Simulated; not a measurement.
Runs of the program on CrB2. It takes space group P6/mmm (No. 191, hexagonal). Conventional cell: a = 2.970 Å, b = 2.970 Å, c = 3.070 Å, α = 90.00°, β = 90.00°, γ = 120.00°. Cr (site symmetry 6/mmm) is surrounded by 12 B at 2.30 Å. B (site symmetry -6m2) has 3 B at 1.71 Å as nearest neighbours.

```tsv
task	level	U	cell	k mesh	cutoff (eV)	start of the occupations	passes for which the start of the occupations is held	gap on the mesh (eV)	pressure (GPa)	moment (μB)
single point	PBEsol+U	Cr d U = 6 eV	as given	8 × 8 × 7	295	random	8	none	23.7	2.92
relaxation of cell and atoms	PBEsol	-	relaxed	10 × 10 × 9	-	-	-	-	0.0	(a)
relaxation of cell and atoms	PBEsol	-	relaxed to 5 GPa	10 × 10 × 9	-	-	-	-	5.0	0.47
relaxation of cell and atoms	PBEsol	-	relaxed to 20 GPa	10 × 10 × 9	-	-	-	-	20.0	0.27
single point	PBEsol+U	Cr d U = 6 eV	as given	8 × 8 × 7	295	hund_eg_first	8	none	23.7	2.92
```

Alike in all rows: potentials or basis all-electron LAPW, scalar-relativistic; spin collinear, ferromagnetic start; smearing fermi-dirac 0.05 eV; basis error allowed 0.002 eV/atom.

Question: Fill in the values left out.

Answer: (a) 0.54.

Caveats: a cell with one magnetic atom can't hold antiferromagnetic order, which such compounds often take (some runs); the k mesh is thin for a metal, which can move the energy by tens of meV per atom (some runs); the magnetic state may not be the lowest (some runs); the typed start of the occupations wasn't kept (some runs); U is the effective U less J, on atomic orbitals that reach past the spheres (some runs); the U is typed as a test and isn't derived for this compound (some runs); the starting moments weren't kept (some runs).

A gap of «none» marks a metal or a gap under the smearing width.

Wall-clock times with 3 atoms in the input: PBEsol cell relaxation (3 runs), 27 to 35 s each on 4 threads of Intel Xeon Platinum 8488C (Sapphire Rapids); PBEsol+U single point (2 runs), 44 to 82 s each on 4 threads of AMD EPYC (Zen 3). Launch command: `dft run input.yaml --threads 4 --pin off --max-ram 12288MiB --backend cpu --events-out ev --progress --plain --runs-dir out`. This isn't a like-for-like benchmark. The hosts were shared, and the program was a development build.
